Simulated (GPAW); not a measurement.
MgS3:

```
S Mg
1.0
     4.23063    0.00000    0.00000
     0.00000    4.83045    0.00000
     0.00000    0.00000    3.66443
S Mg
3 1
Direct
  0.50000 0.50000 0.65472
  0.00000 0.00000 0.34525
  0.50000 0.00000 0.55686
  0.00000 0.50000 0.10984
```

The cell comes from a database or a generator and needn't be the stable form of this composition.

Base run:

- Program: GPAW 26.7.0
- Functional: PBEsol
- Potentials or basis: PAW data sets generated in the run's folder for this functional
- Cutoff: 800 eV
- Basis: pw
- k mesh: 6 × 6 × 7
- Occupations: fermi-dirac, width 0.05 eV
- Spin: no spin polarisation

Its results: pressure -1.8 GPa; largest force 0.060 eV/Å.

Problem. The run is repeated on the same cell with these changes: k mesh from 6 × 6 × 7 to 5 × 5 × 6. What comes out?

Solution. Pressure -1.0 GPa; largest force 0.339 eV/Å.

Not every run made on this cell is shown here.

Wall-clock times with 4 atoms in the input: PBEsol single point, 1.7 min; PBEsol band structure, 2.5 min. They ran on one thread of Arm Neoverse V1. The times give a sense of scale, and aren't a controlled comparison. The hosts were shared, so the times are rough.
